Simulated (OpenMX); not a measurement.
# C (R-3m) in OpenMX: further runs

One crystal, C, is run at these levels: LDA; tasks: single point.

Program: OpenMX 3.8.5. These are calculated values, not measurements. Logs are shortened: lines on timing, memory, paths and dates and some standing lists are left out, and cuts for length are marked.

## (1) The undisturbed crystal

Symmetry: R-3m, No. 166, trigonal system. The conventional cell has a = 2.466 Å, b = 2.466 Å, c = 24.848 Å, α = 90.00°, β = 90.00°, γ = 120.00°. C (site symmetry 3m) is surrounded by 3 C at 1.42 Å. C (site symmetry 3m) is surrounded by 3 C at 1.42 Å.

This isn't the form of C at room conditions, which is graphite.

## (2) Single point, LDA (strain zz of 0.01 (engineering), atoms clamped)

C.dat

```
System.CurrrentDirectory             ./
System.Name                          C
DATA.PATH                            ./DFT_DATA13
level.of.stdout                      1
level.of.fileout                     0
Species.Number                       1
<Definition.of.Atomic.Species
  C   C5.0-s2p2d1            C_CA13
Definition.of.Atomic.Species>

Atoms.Number                         4
Atoms.SpeciesAndCoordinates.Unit     Ang
<Atoms.SpeciesAndCoordinates
    1  C     0.0000000000    0.0000000000    2.1877238387   2.000  2.000
    2  C     0.0000000000    0.0000000001   18.9188651713   2.000  2.000
    3  C     0.0000000000    0.0000000000    6.1774585874   2.000  2.000
    4  C     0.0000000000    0.0000000001   22.9085999200   2.000  2.000
Atoms.SpeciesAndCoordinates>

Atoms.UnitVectors.Unit               Ang
<Atoms.UnitVectors
     1.2331880975    0.7119814801    8.3654412529
    -1.2331880975    0.7119814801    8.3654412529
     0.0000000000   -1.4239629601    8.3654412529
Atoms.UnitVectors>

scf.XcType                           LDA
scf.SpinPolarization                 off
scf.ElectronicTemperature            580.226
scf.energycutoff                     300.0
scf.maxIter                          100
scf.EigenvalueSolver                 band
scf.Kgrid                            12 12 12
scf.Mixing.Type                      rmm-diisk
scf.Init.Mixing.Weight               0.1
scf.Min.Mixing.Weight                0.001
scf.Max.Mixing.Weight                0.1
scf.Mixing.History                   25
scf.Mixing.StartPulay                8
scf.criterion                        1.0e-8
scf.stress.tensor                    on
MD.Type                              nomd
scf.eigen.lib                        elpa1
scf.lapack.dste                      dstevx
scf.Ngrid                            21 21 21
```

Potentials or basis: OpenMX 2013 LDA set, C5.0-s2p2d1, fixed grid of 21 × 21 × 21 points.

The run is started by

```
> openmx C.dat -nt 1 > C.std
```

C.out:

```text
Required cutoff energy (Ryd) for 3D-grids = 269.0886
      Used cutoff energy (Ryd) for 3D-grids = 269.0886, 269.0886, 269.0886
  Num. of grids of a-, b-, and c-axes = 21, 21, 21

  Num.Grid1.    21
  Num.Grid2.    21
  Num.Grid3.    21

  Cell_Volume =    297.395664320489 (Bohr^3)
  GridVol     =      0.032112694560 (Bohr^3)
  Cell vectors (bohr) of the grid cell (gtv)
    gtv_a =  0.110970837936,  0.064069043159,  0.752780559121
    gtv_b = -0.110970837936,  0.064069043159,  0.752780559121
    gtv_c =  0.000000000000, -0.128138086308,  0.752780559121
    |gtv_a| =  0.763608498744
    |gtv_b| =  0.763608498744
    |gtv_c| =  0.763608498743

***********************************************************

***********************************************************
                  SCF history at MD= 1
***********************************************************

   SCF=   1  NormRD=  1.000000000000  Uele= -6.109872148455
   SCF=   2  NormRD=  0.770493427180  Uele= -6.260126537815
   SCF=   3  NormRD=  0.686196210267  Uele= -6.373249714543
   SCF=   4  NormRD=  0.611403007544  Uele= -6.471907106271
   SCF=   5  NormRD=  0.545010500312  Uele= -6.557976086986
   SCF=   6  NormRD=  0.486042943878  Uele= -6.633094389541
   SCF=   7  NormRD=  0.433640409479  Uele= -6.698679640937
   SCF=   8  NormRD=  0.387045509282  Uele= -6.755963837958
   SCF=   9  NormRD=  0.020214928499  Uele= -7.171066535952
   SCF=  10  NormRD=  0.002441907307  Uele= -7.156375258265
   SCF=  11  NormRD=  0.001862620148  Uele= -7.159693782156
   SCF=  12  NormRD=  0.000205179136  Uele= -7.159712512441
   SCF=  13  NormRD=  0.000027437763  Uele= -7.159834562817
   SCF=  14  NormRD=  0.000019784063  Uele= -7.159810133681
   SCF=  15  NormRD=  0.000005030133  Uele= -7.159802365318
   SCF=  16  NormRD=  0.000000969406  Uele= -7.159793727715
   SCF=  17  NormRD=  0.000000161346  Uele= -7.159792019940
   SCF=  18  NormRD=  0.000000035393  Uele= -7.159791755423
   SCF=  19  NormRD=  0.000000000279  Uele= -7.159791681273
   SCF=  20  NormRD=  0.000000000280  Uele= -7.159791681245

***********************************************************
        Total energy (Hartree) at MD = 1
***********************************************************

  Uele.         -7.159791681245

  Ukin.         16.302233037626
  UH0.        -296.119344708619
  UH1.           0.079391790527
  Una.         -11.224008686120
  Unl.          -2.019318425552
  Uxc0.         -3.837594091942
  Uxc1.         -3.837594091942
  Ucore.       277.312906236762
  Uhub.          0.000000000000
  Ucs.           0.000000000000
  Uzs.           0.000000000000
  Uzo.           0.000000000000
  Uef.           0.000000000000
  UvdW           0.000000000000
  Utot.        -23.343328939259

  Note:
[... 19 lines left out ...]
  (see also PRB 72, 045121(2005) for the energy contributions)

  Chemical potential (Hartree)      -0.082942240272

***********************************************************
           Eigenvalues (Hartree) of SCF KS-eq.
***********************************************************

   Chemical Potential (Hatree) =  -0.08294224027182
   Number of States            =  15.99999999999998
   Eigenvalues
              Up-spin           Down-spin

   kloop=0
   k1=  -0.45833 k2=  -0.45833 k3=  -0.45833

    1   -0.83290963716181  -0.83290963716181
    2   -0.83226960150300  -0.83226960150300
    3   -0.37803968342397  -0.37803968342397
    4   -0.36844952544249  -0.36844952544249
    5   -0.23619034286602  -0.23619034286602
    6   -0.23619033384311  -0.23619033384311
    7   -0.23605807793249  -0.23605807793249
    8   -0.23605806914165  -0.23605806914165
    9    0.18346639762290   0.18346639762290
   10    0.18346640640655   0.18346640640655
   11    0.18380271314260   0.18380271314260
   12    0.18380272170862   0.18380272170862
   13    0.31199775594521   0.31199775594521
   14    0.36192725217313   0.36192725217313
   [... 38 higher levels ...]

   kloop=1
   k1=  -0.45833 k2=  -0.45833 k3=  -0.37500

    1   -0.82689328234158  -0.82689328234158
    2   -0.82623388282113  -0.82623388282113
    3   -0.37097872570725  -0.37097872570725
    4   -0.36102340965292  -0.36102340965292
    5   -0.25928014463577  -0.25928014463577
    6   -0.25910558464356  -0.25910558464356
    7   -0.24844481859462  -0.24844481859462
    8   -0.24829160990394  -0.24829160990394
    9    0.18637882136504   0.18637882136504
   10    0.18711963998607   0.18711963998607
   11    0.20949833201842   0.20949833201842
   12    0.20983085197172   0.20983085197172
   13    0.31921796892086   0.31921796892086
   14    0.37161504557454   0.37161504557454
   [... 38 higher levels ...]

   [... 861 further k-points ...]

   kloop=863
   k1=  -0.04167 k2=   0.45833 k3=   0.45834

    1   -0.63937543508947  -0.63937543508947
    2   -0.63870866940811  -0.63870866940811
    3   -0.60482046169662  -0.60482046169662
    4   -0.60434211812222  -0.60434211812222
[... 50 lines left out ...]
   sum over m      0.073443309  0.073443309   0.146886619   0.000000000
   sum over m+mul  0.073443309  0.073443309   0.146886619   0.000000000

    2    C          Up spin      Down spin     Sum           Diff
            multiple
  s           0    0.540669033  0.540669033   1.081338065   0.000000000
   sum over m      0.540669033  0.540669033   1.081338065   0.000000000
  s           1    0.008628639  0.008628639   0.017257278   0.000000000
   sum over m      0.008628639  0.008628639   0.017257278   0.000000000
   sum over m+mul  0.549297672  0.549297672   1.098595343   0.000000000
  px          0    0.439266234  0.439266234   0.878532468   0.000000000
  py          0    0.439266326  0.439266326   0.878532652   0.000000000
  pz          0    0.478026054  0.478026054   0.956052109   0.000000000
   sum over m      1.356558614  1.356558614   2.713117228   0.000000000
  px          1    0.012711072  0.012711072   0.025422145   0.000000000
  py          1    0.012711132  0.012711132   0.025422265   0.000000000
  pz          1   -0.004994345 -0.004994345  -0.009988690   0.000000000
   sum over m      0.020427860  0.020427860   0.040855720   0.000000000
   sum over m+mul  1.376986474  1.376986474   2.753972948   0.000000000
  d3z^2-r^2   0    0.003104236  0.003104236   0.006208471   0.000000000
  dx^2-y^2    0    0.021936641  0.021936641   0.043873283   0.000000000
  dxy         0    0.021936625  0.021936625   0.043873250   0.000000000
  dxz         0    0.013209670  0.013209670   0.026419340   0.000000000
  dyz         0    0.013209666  0.013209666   0.026419333   0.000000000
   sum over m      0.073396838  0.073396838   0.146793677   0.000000000
   sum over m+mul  0.073396838  0.073396838   0.146793677   0.000000000

    3    C          Up spin      Down spin     Sum           Diff
            multiple
  s           0    0.540669033  0.540669033   1.081338065   0.000000000
   sum over m      0.540669033  0.540669033   1.081338065   0.000000000
  s           1    0.008628639  0.008628639   0.017257278   0.000000000
   sum over m      0.008628639  0.008628639   0.017257278   0.000000000
   sum over m+mul  0.549297672  0.549297672   1.098595343   0.000000000
  px          0    0.439266234  0.439266234   0.878532468   0.000000000
  py          0    0.439266326  0.439266326   0.878532652   0.000000000
  pz          0    0.478026054  0.478026054   0.956052109   0.000000000
   sum over m      1.356558614  1.356558614   2.713117229   0.000000000
  px          1    0.012711072  0.012711072   0.025422145   0.000000000
  py          1    0.012711132  0.012711132   0.025422265   0.000000000
  pz          1   -0.004994345 -0.004994345  -0.009988690   0.000000000
   sum over m      0.020427860  0.020427860   0.040855720   0.000000000
   sum over m+mul  1.376986474  1.376986474   2.753972948   0.000000000
  d3z^2-r^2   0    0.003104236  0.003104236   0.006208471   0.000000000
  dx^2-y^2    0    0.021936641  0.021936641   0.043873283   0.000000000
  dxy         0    0.021936625  0.021936625   0.043873250   0.000000000
  dxz         0    0.013209670  0.013209670   0.026419340   0.000000000
  dyz         0    0.013209666  0.013209666   0.026419333   0.000000000
   sum over m      0.073396838  0.073396838   0.146793677   0.000000000
   sum over m+mul  0.073396838  0.073396838   0.146793677   0.000000000

    4    C          Up spin      Down spin     Sum           Diff
            multiple
  s           0    0.540662082  0.540662082   1.081324164   0.000000000
   sum over m      0.540662082  0.540662082   1.081324164   0.000000000
  s           1    0.008621346  0.008621346   0.017242692   0.000000000
   sum over m      0.008621346  0.008621346   0.017242692   0.000000000
   sum over m+mul  0.549283428  0.549283428   1.098566856   0.000000000
  px          0    0.439424373  0.439424373   0.878848746   0.000000000
  py          0    0.439424503  0.439424503   0.878849005   0.000000000
  pz          0    0.478244414  0.478244414   0.956488829   0.000000000
   sum over m      1.357093290  1.357093290   2.714186579   0.000000000
  px          1    0.012688369  0.012688369   0.025376737   0.000000000
  py          1    0.012688426  0.012688426   0.025376851   0.000000000
  pz          1   -0.004877805 -0.004877805  -0.009755610   0.000000000
   sum over m      0.020498989  0.020498989   0.040997978   0.000000000
   sum over m+mul  1.377592279  1.377592279   2.755184557   0.000000000
  d3z^2-r^2   0    0.003108026  0.003108026   0.006216052   0.000000000
  dx^2-y^2    0    0.021933563  0.021933563   0.043867127   0.000000000
  dxy         0    0.021933545  0.021933545   0.043867090   0.000000000
  dxz         0    0.013234089  0.013234089   0.026468179   0.000000000
  dyz         0    0.013234086  0.013234086   0.026468171   0.000000000
   sum over m      0.073443309  0.073443309   0.146886619   0.000000000
   sum over m+mul  0.073443309  0.073443309   0.146886619   0.000000000

***********************************************************
       xyz-coordinates (Ang) and forces (Hartree/Bohr)
***********************************************************

<coordinates.forces
  4
    1     C     0.00000   0.00000   2.18772  -0.000000000019  0.000152474749  0.004075355033
    2     C     0.00000   0.00000  18.91887  -0.000000000004 -0.000152477635  0.003649813517
    3     C     0.00000   0.00000   6.17746   0.000000000003  0.000152477635 -0.003649813518
    4     C     0.00000   0.00000  22.90860   0.000000000019 -0.000152474749 -0.004075355034
coordinates.forces>

***********************************************************
       Fractional coordinates of the final structure
***********************************************************

     1      C     0.08717307999704   0.08717307999704   0.08717308000316
     2      C     0.75385006000674   0.75385006000674   0.75385005998945
     3      C     0.24614993999326   0.24614993999326   0.24614994001054
     4      C     0.91282692000296   0.91282692000296   0.91282691999684
```

Run time: 2.2 min. Hardware: 1 thread of Arm Neoverse V1, shared host; peak memory 0.23 GiB.

Results:

| Quantity | Value |
| --- | --- |
| Free energy | -635.2054 eV |
| Pressure | 0.4 GPa |
| Largest force | 0.210 eV/Å |

Forces on the atoms (eV/Å):
```
C    0.000  0.008  0.210
C    0.000 -0.008  0.188
C    0.000  0.008 -0.188
C    0.000 -0.008 -0.210
```

Levels at points of the mesh, in eV from the valence-band top:
```
              k point  band 6  band 7  band 8  band 9  band 10  band 11
(-0.46, -0.46, -0.46)   -4.05   -4.05   -4.05    7.37     7.37     7.38
```

Caveat: the shifted mesh misses Γ and other band edges, so no gap is listed; the basis of atomic orbitals isn't converged, which shifts pressures, moduli and gaps.

## (3) Single point, LDA (strain zz of -0.01 (engineering), atoms clamped)

C.dat: that of step 2 with these lines changed.

```diff
@@ -13,6 +13,6 @@
 <Atoms.SpeciesAndCoordinates
-    1  C     0.0000000000    0.0000000000    2.1877238387   2.000  2.000
-    2  C     0.0000000000    0.0000000001   18.9188651713   2.000  2.000
-    3  C     0.0000000000    0.0000000000    6.1774585874   2.000  2.000
-    4  C     0.0000000000    0.0000000001   22.9085999200   2.000  2.000
+    1  C     0.0000000000    0.0000000000    2.1444025746   2.000  2.000
+    2  C     0.0000000000    0.0000000001   18.5442341779   2.000  2.000
+    3  C     0.0000000000    0.0000000000    6.0551326748   2.000  2.000
+    4  C     0.0000000000    0.0000000001   22.4549642781   2.000  2.000
 Atoms.SpeciesAndCoordinates>
@@ -21,5 +21,5 @@
 <Atoms.UnitVectors
-     1.2331880975    0.7119814801    8.3654412529
-    -1.2331880975    0.7119814801    8.3654412529
-     0.0000000000   -1.4239629601    8.3654412529
+     1.2331880975    0.7119814801    8.1997889509
+    -1.2331880975    0.7119814801    8.1997889509
+     0.0000000000   -1.4239629601    8.1997889509
 Atoms.UnitVectors>
```

Potentials or basis: OpenMX 2013 LDA set, C5.0-s2p2d1, fixed grid of 21 × 21 × 21 points.

The run is started by

```
> openmx C.dat -nt 1 > C.std
```

Run time: 2.2 min. Hardware: 1 thread of Arm Neoverse V1, shared host; peak memory 0.23 GiB.

Results (log left out):

- Free energy: -635.1316 eV
- Pressure: -0.5 GPa
- Largest force: 0.190 eV/Å

Forces on the atoms (eV/Å):
```
C    0.000  0.008  0.190
C    0.000 -0.008  0.158
C    0.000  0.008 -0.158
C    0.000 -0.008 -0.190
```

Levels at points of the mesh, in eV from the valence-band top:
| k point | band 6 | band 7 | band 8 | band 9 | band 10 | band 11 |
| --- | --- | --- | --- | --- | --- | --- |
| (-0.46, -0.46, -0.46) | -3.93 | -3.93 | -3.93 | 7.48 | 7.48 | 7.49 |

Caveat: the shifted mesh misses Γ and other band edges, so no gap is listed; the basis of atomic orbitals isn't converged, which shifts pressures, moduli and gaps.

## (4) Single point, LDA (strain yz of 0.01 (engineering), atoms clamped)

C.dat: that of step 3 with these lines changed.

```diff
@@ -13,6 +13,6 @@
 <Atoms.SpeciesAndCoordinates
-    1  C     0.0000000000    0.0000000000    2.1444025746   2.000  2.000
-    2  C     0.0000000000    0.0000000001   18.5442341779   2.000  2.000
-    3  C     0.0000000000    0.0000000000    6.0551326748   2.000  2.000
-    4  C     0.0000000000    0.0000000001   22.4549642781   2.000  2.000
+    1  C     0.0000000000    0.0108303160    2.1660632067   2.000  2.000
+    2  C     0.0000000000    0.0936577484   18.7315496746   2.000  2.000
+    3  C     0.0000000000    0.0305814782    6.1162956311   2.000  2.000
+    4  C     0.0000000000    0.1134089106   22.6817820990   2.000  2.000
 Atoms.SpeciesAndCoordinates>
@@ -21,5 +21,5 @@
 <Atoms.UnitVectors
-     1.2331880975    0.7119814801    8.1997889509
-    -1.2331880975    0.7119814801    8.1997889509
-     0.0000000000   -1.4239629601    8.1997889509
+     1.2331880975    0.7533945556    8.2861750093
+    -1.2331880975    0.7533945556    8.2861750093
+     0.0000000000   -1.3825498846    8.2754952871
 Atoms.UnitVectors>
```

The run is started by

```
> openmx C.dat -nt 1 > C.std
```

Wall time 2.2 min (1 thread of Arm Neoverse V1, shared host); peak memory 0.23 GiB.

Results (log left out):

```
Free energy   : -635.1666 eV
Pressure      : -0.1 GPa
Largest force : 0.198 eV/Å
```

Forces in eV/Å, atoms in the order of the input:
```
C    0.000  0.007  0.198
C    0.000 -0.007  0.174
C    0.000  0.007 -0.174
C    0.000 -0.007 -0.198
```

Caveat: the shifted mesh misses Γ and other band edges, so no gap is listed; the basis of atomic orbitals isn't converged, which shifts pressures, moduli and gaps.

## (5) Single point, LDA (strain yz of -0.01 (engineering), atoms clamped)

C.dat: that of step 4 with these lines changed.

```diff
@@ -13,6 +13,6 @@
 <Atoms.SpeciesAndCoordinates
-    1  C     0.0000000000    0.0108303160    2.1660632067   2.000  2.000
-    2  C     0.0000000000    0.0936577484   18.7315496746   2.000  2.000
-    3  C     0.0000000000    0.0305814782    6.1162956311   2.000  2.000
-    4  C     0.0000000000    0.1134089106   22.6817820990   2.000  2.000
+    1  C     0.0000000000   -0.0108303160    2.1660632067   2.000  2.000
+    2  C     0.0000000000   -0.0936577483   18.7315496746   2.000  2.000
+    3  C     0.0000000000   -0.0305814781    6.1162956311   2.000  2.000
+    4  C     0.0000000000   -0.1134089104   22.6817820990   2.000  2.000
 Atoms.SpeciesAndCoordinates>
@@ -21,5 +21,5 @@
 <Atoms.UnitVectors
-     1.2331880975    0.7533945556    8.2861750093
-    -1.2331880975    0.7533945556    8.2861750093
-     0.0000000000   -1.3825498846    8.2754952871
+     1.2331880975    0.6705684046    8.2790551945
+    -1.2331880975    0.6705684046    8.2790551945
+     0.0000000000   -1.4653760356    8.2897349167
 Atoms.UnitVectors>
```

The run is started by

```
> openmx C.dat -nt 1 > C.std
```

Run time: 2.2 min. Hardware: 1 thread of Arm Neoverse V1, shared host; peak memory 0.23 GiB.

Results (log left out):

* Free energy: -635.1666 eV
* Pressure: -0.1 GPa
* Largest force: 0.201 eV/Å

Forces in eV/Å, atoms in the order of the input:
```
C    0.000  0.008  0.201
C    0.000 -0.008  0.171
C    0.000  0.008 -0.171
C    0.000 -0.008 -0.201
```

Caveat: the shifted mesh misses Γ and other band edges, so no gap is listed; the basis of atomic orbitals isn't converged, which shifts pressures, moduli and gaps.

## (6) Summary

| cell | pressure (GPa) | largest force (eV/Å) |
| --- | --- | --- |
| strain zz of 0.01 (engineering), atoms clamped | 0.4 | 0.21 |
| strain zz of -0.01 (engineering), atoms clamped | -0.5 | 0.19 |
| strain yz of 0.01 (engineering), atoms clamped | -0.1 | 0.20 |
| strain yz of -0.01 (engineering), atoms clamped | -0.1 | 0.20 |

Alike in all rows: task single point; level LDA; potentials or basis OpenMX 2013 LDA set, C5.0-s2p2d1, fixed grid of 21 × 21 × 21 points; no spin polarisation; k mesh 12 × 12 × 12, shifted; smearing fermi-dirac 0.05 eV; other keys scf.Init.Mixing.Weight = 0.1; scf.Max.Mixing.Weight = 0.1; ….

Caveats: the shifted mesh misses Γ and other band edges, so no gap is listed; the basis of atomic orbitals isn't converged, which shifts pressures, moduli and gaps.

Total energies depend on the potentials used, so only differences within one code and one set of settings carry meaning.
